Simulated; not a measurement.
The system is V.

```xyz
1
Lattice="0.0000 1.8950 1.8950 1.8950 0.0000 1.8950 1.8950 1.8950 0.0000" Properties=species:S:1:pos:R:3 pbc="T T T"
V     0.0000    0.0000    0.0000
```

This isn't the form of V at room conditions, which is bcc.

Program: an electronic-structure code. Alike in all runs: cell as given; k mesh 12 × 12 × 12.

**Question.** Order these runs on this cell by their pressure, lowest first.
A. level PBE; potentials or basis built-in PAW; spin collinear, ferromagnetic start; cutoff (eV) 420; smearing fermi-dirac 0.05 eV
B. level r2SCAN+rVV10+U; potentials or basis built-in PAW earlier set; spin collinear, ferromagnetic start; U V d U = 5.3 eV; cutoff (eV) 840; smearing fermi-dirac 0.1 eV; hubbard projectors atomic; points for each segment of the path 14; double counting fll (the default); other keys scf.mixing.preconditioner = ldos; accuracy = medium
C. level r2SCAN+rVV10+U; potentials or basis built-in PAW earlier set; spin collinear, ferromagnetic start; U V d U = 5 eV; cutoff (eV) 840; smearing tetrahedron; hubbard projectors atomic; double counting fll (the default)
D. level revPBE+D3(BJ)-ATM; potentials or basis PseudoDojo stringent (PBE files); spin collinear, program default start; cutoff (eV) 1143; smearing fermi-dirac 0.15 eV

**Answer.** D (-6.1 GPa), A (3.8 GPa), C (67.0 GPa), B (76.9 GPa).

Caveats: pairwise dispersion overbinds metals, which lowers pressure and volume (some runs); the magnetic or orbital state may not be the lowest (some runs); the pressure on the cell as given is tens of GPa (some runs); the PAW data sets come from PBE, with cores solved anew for the run's functional, which leaves a small shift of forces and pressure (some runs); the U is typed as a test and isn't derived for this compound (some runs); the starting moments weren't kept (some runs); with tetrahedron occupations forces and stress needn't match the slope of the energy (some runs).

Run times: 4 timed runs behind this took 2.4 s to 3.6 min of wall time each, on one thread of Intel Xeon Platinum 8375C (Ice Lake). For example: PBE single point, 2.4 s. Launch command: `dft run input.yaml --threads 1 --pin off --max-ram 2560MiB --backend cpu --events-out ev --progress --plain --runs-dir out`. The hosts were shared with other jobs. The program was a development build.
